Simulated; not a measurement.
# CrTe (P6_3/mmc): further runs on one cell, part 2 of 2

Aim: for CrTe (P6_3/mmc) in the cell below, make these runs: field gradients and densities at the nuclei; the cell as listed in the source.

DFT PBE+U (U_eff = 3.7 eV on Cr 3d), scalar-relativistic, plane waves, PAW. The steps go on from the part before.

**3. The cell as listed in the source**

input.yaml reads:

```yaml
crystal:
  lattice:
    - [3.981, 0.0, 0.0]
    - [-1.9905, 3.4476471325, 0.0]
    - [0.0, 0.0, 6.211]
  atoms:
    - { symbol: Cr, position: [0.0, 0.0, 0.0], spin: 4.47 }
    - { symbol: Cr, position: [0.0, 0.0, 0.5], spin: 4.47 }
    - { symbol: Te, position: [0.3333333333, 0.6666666667, 0.25] }
    - { symbol: Te, position: [0.6666666667, 0.3333333333, 0.75] }
basis:
  ecutwfc: 420
  ecutrho_ratio: 4
kpoints:
  mp_grid: { grid: [8, 8, 6] }
hamiltonian:
  xc: pbe
  hubbard:
    sites:
      - { species: Cr, l: d, u_eff: 3.7, starting_ns: start.occupation_matrices }
    ns_hold: { iters: 6 }
scf:
  occupations: { method: gaussian, width: 0.05 }
  lower_state_search: "off"
output:
  forces: true
  stress: true
  eigenvalues: true
  populations: true
  hubbard: { sites: [{ species: Cr, l: d }] }
  efg: { contact_densities: true, quadrupole_moments_barn: { Cr: -0.15 } }
magnetization:
  spin_polarized: true
```

start.occupation_matrices holds the open shells' occupation matrices from the neighbouring geometry.

Command:

```
$ dft run input.yaml --threads 2 --pin off --max-ram 5120MiB --backend cpu --events-out ev --progress --plain --runs-dir out
```

Standard output:

```text
Warning: RAYON_NUM_THREADS=2 ignored (pool sized by the plan → 2); use --threads N
Cr: projections on atomic orbitals take those of the free atom [Ne] 3s2 3p6 3d5 4s1, of charge +0.00 (hamiltonian.pseudopotentials.projection_atoms); the dataset's partial waves leave at most 7.0e-7 of an orbital's norm unspanned inside its sphere
Te: projections on atomic orbitals take those of the free atom [Kr] 4d10 5s2 5p4, of charge +0.00 (hamiltonian.pseudopotentials.projection_atoms); the dataset's partial waves leave at most 7.8e-6 of an orbital's norm unspanned inside its sphere
hamiltonian.hubbard.sites[].starting_ns: atoms 0, 1 take their starting occupation matrices from start.occupation_matrices, whose run converged (SHA-256 )
Te: output.efg is read without spin–orbit coupling, which moves field gradients at and beside such atoms by some per cent and up to a factor of two; PAW files take it under magnetization.noncollinear and magnetization.spin_orbit
Engine: dft, aarch64-unknown-linux-gnu
Pseudopotentials: kind: paw
Pseudopotential: Cr, paw, valence charge 14, recommended cutoff 420 eV (normal), Cr.paw
Pseudopotential: Te, paw, valence charge 16, recommended cutoff 420 eV (normal), Te.paw
Functional definition: PBE
  parameter kappa = 0.804
  parameter beta = 0.06672455060314922
  exchange = pbe_x(kappa = kappa, mu = beta*pi^2/3)
  correlation = pbe_c(beta = beta)
Crystal: 4 atoms, lattice volume = 85.246 Å³
Basis set: ecut = 420 eV, 1701 PW (Γ), exchange–correlation on 54×54×90 points (8 copies of the dense FFT grid, shifted against one another)
Bands: 42, of which v1, the nominal top of the filled ones, is band 30 counted from 1 (29 counted from 0)
Symmetry: 24 space group operations
Space group: P63/mmc (ITA 194), of the structure as read, at distance tolerance 4.4e-5 Å
Magnetic group: BNS 194.263 (UNI 1493), of the structure as read, at distance tolerance 4.4e-5 Å
k-points: 40 of 384
Non-local potential: Cr, projectors of the file, l = 0: 3, l = 1: 2, l = 2: 3, l = 3: 1
Non-local potential: Te, projectors of the file, l = 0: 2, l = 1: 2, l = 2: 2, l = 3: 2
PAW form: soft (Blöchl's): semilocal exchange-correlation on the pseudo side does not see the compensation charge
PAW one-centre angular grid: Cr, 590 points (default); XC on 64 Gauss nodes
PAW one-centre angular grid: Te, 590 points (default); XC on 64 Gauss nodes
Initial density: superposition of atomic densities (chi_scale 0.1, normalization cell)
Starting moments: Σ|m| = 8.94 μB on 2 of 4 sites
Initial wavefunctions: pseudopotential atomic-orbital guess
Functional: x = pbe(κ = 0.804, μ = 0.2195149727645171), c = pbe(β = 0.06672455060314922)
SCF iter   1: F=—  HF=-20711.748261 eV  |F-HF|=—  |Δ(HF+E_count)|=         —  Δρ=7.37e-2 (↑7.37e-2 ↓4.04e-2)  dr2=2.33e0  dr2_m=2.34e0  M=8.000 μB ∫|m|=8.613 μB  β_m=0.30  ethr=3.10e-3  ⟨swp⟩=7.0  Hψ=13360  notcnv=0  defer=16
preconditioner: auto → Kerker (q_TF=auto, 2.573 Å⁻¹)  [metal: Δε(μ)=0.037 eV  Ē_g=9.676 eV  σ=0.050 eV  W_gap=0.39  n_scr=22 (ndim 8)  ℏωp=19.7 eV  f_vac=0.000  D(μ)=1.32/eV (n_scr^D=2)]
spin=Collinear: Kerker preconditioning applied to the charge; magnetization (m = ρ↑ − ρ↓) channel mixes plain (no charge-response kernel on spin).
SCF iter   2: F=—  HF=-20711.940518 eV  |F-HF|=—  |Δ(HF+E_count)|=   1.92e-1  Δρ=4.00e-2 (↑4.00e-2 ↓3.07e-2)  dr2=6.43e-1  dr2_m=8.81e-1  M=8.000 μB ∫|m|=8.816 μB  β_m=0.30  ethr=3.10e-3  ⟨swp⟩=2.2  Hψ=4763  notcnv=0  defer=245
SCF iter   3: F=—  HF=-20712.085009 eV  |F-HF|=—  |Δ(HF+E_count)|=   1.44e-1  Δρ=2.36e-2 (↑1.73e-2 ↓2.36e-2)  dr2=7.61e-2  dr2_m=3.10e-1  M=8.000 μB ∫|m|=8.989 μB  β_m=1.00  ethr=1.07e-3  ⟨swp⟩=2.4  Hψ=4372  notcnv=0  defer=246
SCF iter   4: F=—  HF=-20712.431515 eV  |F-HF|=—  |Δ(HF+E_count)|=   3.47e-1  Δρ=2.66e-3 (↑2.66e-3 ↓1.82e-3)  dr2=3.75e-3  dr2_m=3.17e-3  M=8.000 μB ∫|m|=9.157 μB  β_m=1.00  ethr=1.27e-4  ⟨swp⟩=2.7  Hψ=6746  notcnv=0  defer=250
SCF iter   5: F=—  HF=-20712.409031 eV  |F-HF|=—  |Δ(HF+E_count)|=   2.25e-2  Δρ=1.28e-3 (↑1.28e-3 ↓6.69e-4)  dr2=4.10e-3  dr2_m=1.84e-4  M=8.000 μB ∫|m|=9.199 μB  β_m=1.00  ethr=6.26e-6  ⟨swp⟩=2.0  Hψ=5307  notcnv=0  defer=250
SCF iter   6: F=—  HF=-20712.389515 eV  |F-HF|=—  |Δ(HF+E_count)|=   1.95e-2  Δρ=4.68e-4 (↑4.68e-4 ↓3.53e-4)  dr2=2.61e-4  dr2_m=1.93e-5  M=8.000 μB ∫|m|=9.201 μB  β_m=0.30  ethr=6.26e-6  ⟨swp⟩=2.0  Hψ=6129  notcnv=0  defer=250
Mixer restart at iter 6: flushing history
spin-set hold released at iteration 6 (site moments contracting): the magnetisation degrees of freedom join the quasi-Newton model from the next iteration; the mixer history was flushed
SCF iter   7: F=—  HF=-20712.382610 eV  |F-HF|=—  |Δ(HF+E_count)|=   6.90e-3  Δρ=9.48e-4 (↑9.48e-4 ↓2.81e-4)  dr2=7.69e-4  dr2_m=1.42e-4  M=8.000 μB ∫|m|=9.192 μB  β_m=0.30  ethr=4.36e-7  ⟨swp⟩=2.0  Hψ=4701  notcnv=0  defer=250
Mixer restart at iter 7: flushing history
SCF iter   8: F=—  HF=-20712.384119 eV  |F-HF|=—  |Δ(HF+E_count)|=         —  Δρ=1.02e-3 (↑1.02e-3 ↓1.95e-4)  dr2=6.97e-4  dr2_m=2.21e-4  M=8.000 μB ∫|m|=9.182 μB  β_m=0.30  ethr=4.36e-7  ⟨swp⟩=2.0  Hψ=5431  notcnv=0  defer=250
SCF iter   9: F=—  HF=-20712.385167 eV  |F-HF|=—  |Δ(HF+E_count)|=   1.05e-3  Δρ=9.16e-4 (↑9.16e-4 ↓1.94e-4)  dr2=4.77e-4  dr2_m=2.09e-4  M=8.000 μB ∫|m|=9.175 μB  β_m=0.65  ethr=4.36e-7  ⟨swp⟩=1.5  Hψ=4098  notcnv=0  defer=250
SCF iter  10: F=—  HF=-20712.386892 eV  |F-HF|=—  |Δ(HF+E_count)|=   1.72e-3  Δρ=2.02e-4 (↑1.08e-4 ↓2.02e-4)  dr2=2.77e-5  dr2_m=1.43e-5  M=8.000 μB ∫|m|=9.154 μB  β_m=0.75  ethr=4.36e-7  ⟨swp⟩=2.3  Hψ=5995  notcnv=0  defer=250
SCF iter  11: F=—  HF=-20712.386912 eV  |F-HF|=—  |Δ(HF+E_count)|=   2.00e-5  Δρ=1.39e-4 (↑1.39e-4 ↓6.53e-5)  dr2=1.28e-5  dr2_m=6.31e-6  M=8.000 μB ∫|m|=9.151 μB  β_m=0.79  ethr=4.62e-8  ⟨swp⟩=2.0  Hψ=5492  notcnv=0  defer=250
SCF iter  12: F=—  HF=-20712.386915 eV  |F-HF|=—  |Δ(HF+E_count)|=   3.77e-6  Δρ=4.50e-5 (↑4.50e-5 ↓2.42e-5)  dr2=5.02e-6  dr2_m=2.52e-7  M=8.000 μB ∫|m|=9.150 μB  β_m=0.81  ethr=2.13e-8  ⟨swp⟩=2.0  Hψ=5503  notcnv=0  defer=250
SCF iter  13: F=—  HF=-20712.386915 eV  |F-HF|=—  |Δ(HF+E_count)|=   2.24e-8  Δρ=1.14e-5 (↑1.12e-5 ↓1.14e-5)  dr2=8.59e-7  dr2_m=4.11e-9  M=8.000 μB ∫|m|=9.150 μB  β_m=0.90  ethr=8.37e-9  ⟨swp⟩=1.5  Hψ=3487  notcnv=0  defer=250
SCF iter  14: F=-20712.386916 eV  HF=-20712.386916 eV  |F-HF|=2.40e-9  |Δ(HF+E_count)|=   2.82e-7  Δρ=5.20e-6 (↑5.20e-6 ↓4.39e-6)  dr2=9.78e-8  dr2_m=6.94e-10  M=8.000 μB ∫|m|=9.149 μB  ethr=1.67e-10  ⟨swp⟩=9.7  Hψ=14019  notcnv=0
SCF 1 converged in 14 iterations: F = -20712.386916 eV  dr2 = 9.78e-8
SCF converged after 14 iterations
Magnetization: 8.0000 μB (34.0000 up, 26.0000 down)
Absolute magnetization: 9.1593 μB (∫|ρ↑−ρ↓|, with the PAW one-centre terms)
Spin contamination: 0.4864 ħ² per cell (⟨S²⟩ above its minimum at these occupations)
Per-site moments (μB) at R_I (Å): [(3.8886084446053, 1.144181578658101), (3.8886084446052984, 1.144181578658101), (-0.2263443406630688, 1.144181578658101), (-0.22634434066306844, 1.144181578658101)]
Free energy (F): -20712.386916 eV
Harris-Foulkes:  -20712.386916 eV  (|F-HF|=2.40e-9)
Internal energy: -20712.385616 eV  (E = F + TS)
E sigma→0 (E₀):  -20712.386266 eV
Entropy (-TS):   -0.001300 eV (-0.325 meV/atom)
Fermi energy:    13.146706 eV
--- Per-component energies (eV) ---
  E_band       = -855.648120
  E_kinetic    = 1055.461064
  E_local      = -5285.233047  (includes V_loc(G=0)·N_el)
  E_nonlocal   = -444.675998
  E_hartree    = 2828.617402
  E_xc         = -527.842288
  E_vxc        = -564.448745  (∫ρ·V_xc dr)
  E_hubbard    = 2.394339  (on-site DFT+U / exact-exchange correction)
  E_vhub       = -13.636694  (the Hubbard potential's part of the band-sum identity)
  E_paw        = -11729.525762  (= ΣΔE_a)
  E_vpaw       = -1260.351361  (= ΣTr[D̂ρ^β])
  E_aug_tail   = 0.000358  (compensation charges beyond the density's cutoff)
  E_ewald      = -6611.581683
  E_smearing   = -0.001300  (= −TS)
  E_closure    = -0.000000  (closes the sum)
  Σ components = -20712.386916   (vs F -20712.386916, Δ=0.00e0)
--- Specified on-site occupations, and those of the state reported ---
  electrons in the specified blocks: 9.8123 specified, 9.9596 found
  site 0 (l=d) ↓: largest change of an orbital's occupation 0.0353; electrons 0.2553 specified, 0.3579 found; spectral distance 0.0533
  site 1 (l=d) ↓: largest change of an orbital's occupation 0.0353; electrons 0.2553 specified, 0.3579 found; spectral distance 0.0533
  site 1 (l=d) ↑: largest change of an orbital's occupation 0.0104; electrons 4.6509 specified, 4.6219 found; spectral distance 0.0148
  site 0 (l=d) ↑: largest change of an orbital's occupation 0.0104; electrons 4.6509 specified, 4.6219 found; spectral distance 0.0148
--- Forces (eV/Å), atoms counted from 1 ---
  atom   1  Cr    -0.00000000    -0.00000000    -0.00000000
  atom   2  Cr    -0.00000000     0.00000000     0.00000000
  atom   3  Te     0.00000000    -0.00000000    -0.00000000
  atom   4  Te    -0.00000000     0.00000000     0.00000000
  max |Σ_I F_I| component: 1.16e-18 eV/Å
--- Stress (GPa, compression-positive) ---
       13.452396      -0.000000       0.000000
       -0.000000      13.452396       0.000000
        0.000000       0.000000      12.330804
  P = ⅓ Tr σ = 13.0785 GPa (130.785 kbar)
--- PAW observables at the nuclei: V_zz in 10²¹ V/m², potentials from the cell's mean, atoms counted from 1 ---
  atom   1  Cr V_zz =    -0.091431   η = 0.0000   by run symmetry: allowed   C_q = +0.3316 MHz
            electrostatic potential = -2863.123920 V   contact ρ = 76311.613648 e/Å³   contact ρ_s (e/Å³): all electrons -1.297433, valence +5.641548
  atom   2  Cr V_zz =    -0.091431   η = 0.0000   by run symmetry: allowed   C_q = +0.3316 MHz
            electrostatic potential = -2863.123920 V   contact ρ = 76311.613648 e/Å³   contact ρ_s (e/Å³): all electrons -1.297433, valence +5.641548
  atom   3  Te V_zz =    +0.159887   η = 0.0000   by run symmetry: allowed
            electrostatic potential = -8651.519734 V   contact ρ = 1468722.195407 e/Å³   contact ρ_s (e/Å³): all electrons +4.997076, valence +5.216578
  atom   4  Te V_zz =    +0.159887   η = 0.0000   by run symmetry: allowed
            electrostatic potential = -8651.519734 V   contact ρ = 1468722.195407 e/Å³   contact ρ_s (e/Å³): all electrons +4.997076, valence +5.216578
--- Band table (eV; the first three rows and the last of 80) ---
  k-point 0 ↑: bands = ["-59.3587", "-59.3564", "-30.8190", "-30.7800", "-30.7800", "-30.7733", "-30.7733", "-30.7493", "-23.9702", "-23.9702", "-23.9651", "-23.9651", "-23.9613", "-23.9613", "-23.9603", "-23.9603", "-23.9539", "-23.9509", "-0.2459", "1.6721", "6.1528", "8.4615", "8.4615", "8.7337", "9.5144", "9.5144", "9.8712", "9.8712", "10.8378", "10.8378", "11.8041", "12.4168", "12.4168", "13.0782", "15.0549", "15.0549", "15.7454", "16.5501", "18.3213", "18.3213", "20.7378", "20.7378"]
  k-point 1 ↑: bands = ["-59.3581", "-59.3561", "-30.8146", "-30.7795", "-30.7795", "-30.7738", "-30.7738", "-30.7542", "-23.9695", "-23.9695", "-23.9649", "-23.9649", "-23.9616", "-23.9616", "-23.9609", "-23.9609", "-23.9538", "-23.9511", "-0.1573", "1.4656", "6.4871", "8.5372", "8.5372", "8.7583", "9.5626", "9.5626", "9.7677", "9.7677", "10.5987", "10.5987", "11.6238", "12.4892", "12.7557", "12.7557", "14.9476", "14.9476", "15.9799", "17.0808", "18.3727", "18.3727", "20.1882", "20.1882"]
  k-point 2 ↑: bands = ["-59.3568", "-59.3556", "-30.8024", "-30.7784", "-30.7784", "-30.7750", "-30.7750", "-30.7675", "-23.9677", "-23.9677", "-23.9642", "-23.9642", "-23.9627", "-23.9627", "-23.9623", "-23.9623", "-23.9532", "-23.9517", "0.1013", "1.0014", "7.3036", "8.7062", "8.7569", "8.7569", "9.4741", "9.4741", "9.7024", "9.7024", "10.2218", "10.2218", "11.2577", "11.5168", "13.4188", "13.4188", "14.6212", "14.6212", "16.5575", "17.6705", "18.5439", "18.5439", "19.4355", "19.4355"]
  k-point 39 ↓: bands = ["-55.4253", "-55.4253", "-26.9047", "-26.9047", "-26.9016", "-26.9016", "-26.8984", "-26.8984", "-24.0126", "-24.0126", "-24.0109", "-24.0109", "-24.0072", "-24.0072", "-24.0058", "-24.0058", "-24.0028", "-24.0028", "1.6373", "1.6373", "7.8090", "7.8090", "8.8032", "8.8032", "11.0141", "11.0141", "15.8352", "15.8352", "16.5760", "16.5760", "17.0608", "17.0608", "17.3350", "17.3350", "18.2798", "18.2798", "18.4626", "18.4626", "19.7761", "19.7761", "21.1708", "21.1708"]
Occupation matrices written to <dir>
--- Löwdin populations: 4 sites ---
  site symbol       q [e]    m [muB]
     0     Cr     13.5293     4.3417
     1     Cr     13.5293     4.3417
     2     Te     16.3426    -0.3957
     3     Te     16.3426    -0.3957
  spilling = 0.004271 (of n_electrons = 60.000000)
--- Occupation matrices: 2 shells (run DFT+U table (all-electron-ortho-atomic); ε = 2.30e-3) ---
  Cr0 d_3D: site group D3d (-3m)
  Cr0 d_3D up     Tr n = 4.6219  λ = 0.839 0.839 0.977 0.983 0.983  [2× xz 0.33 Eg(1.00) | z2 1.00 A1g(1.00) | 2× x2-y2 0.33 Eg(1.00)]
  Cr0 d_3D dn     Tr n = 0.3579  λ = 0.031 0.031 0.040 0.128 0.128  [2× x2-y2 0.33 Eg(1.00) | z2 1.00 A1g(1.00) | 2× xz 0.33 Eg(1.00)]
  specified occupation → Cr0 d_3D up: matrix, ‖Δ‖_F = 0.0155, Tr Δ = +0.0290, displaced = 0.0145, d_λ = 0.0148; orbital distance = 0.0000
  specified occupation → Cr0 d_3D dn: matrix, ‖Δ‖_F = 0.0533, Tr Δ = -0.1026, displaced = 0.0513, d_λ = 0.0533; orbital distance = 0.0000
  Cr1 d_3D: site group D3d (-3m)
  Cr1 d_3D up     Tr n = 4.6219  λ = 0.839 0.839 0.977 0.983 0.983  [2× xz 0.33 Eg(1.00) | z2 1.00 A1g(1.00) | 2× x2-y2 0.33 Eg(1.00)]
  Cr1 d_3D dn     Tr n = 0.3579  λ = 0.031 0.031 0.040 0.128 0.128  [2× x2-y2 0.33 Eg(1.00) | z2 1.00 A1g(1.00) | 2× xz 0.33 Eg(1.00)]
  specified occupation → Cr1 d_3D up: matrix, ‖Δ‖_F = 0.0155, Tr Δ = +0.0290, displaced = 0.0145, d_λ = 0.0148; orbital distance = 0.0000
  specified occupation → Cr1 d_3D dn: matrix, ‖Δ‖_F = 0.0533, Tr Δ = -0.1026, displaced = 0.0513, d_λ = 0.0533; orbital distance = 0.0000
  Tr n, λ and their labels are of the run-group-symmetrised matrices; stabiliser: 24 of 48 elements of G0×{1,Θ} (closed), max defect 3.3e-15 at τ = 4.9e-4
```

Wall time 16 s (2 threads of Arm Neoverse V2, shared host); peak memory 0.62 GiB.

This gives: volume 21.312 Å³/atom, pressure 13.08 GPa, metallic, moments in the atoms' spheres Cr 3.89; Te -0.23 μB.

```
site  Vzz (10²¹ V/m²)     η  isotope  CQ (MHz)
 Cr1           -0.091  0.00     53Cr      0.33
 Cr2           -0.091  0.00     53Cr      0.33
 Te3            0.160  0.00        -         -
 Te4            0.160  0.00        -         -
```

**4. What came out**

The summary covers parts 1 to 2.

| quantity | value |
| --- | --- |
| largest field gradient | -1.58 × 10²¹ V/m² at Te3 |
| largest field gradient (listed cell) | 0.16 × 10²¹ V/m² at Te3 |
| pressure at the listed cell | 13.1 GPa |

At the listed cell this level shows 13.1 GPa: it wants a larger volume, 25.17 against 21.31 Å³/atom. With a Hubbard U or exact exchange the result depends on the state in which the open shell ends, and a lower one can't be excluded. Spin–orbit coupling is left out, though the cell holds Te; it can open a gap where p bands cross.
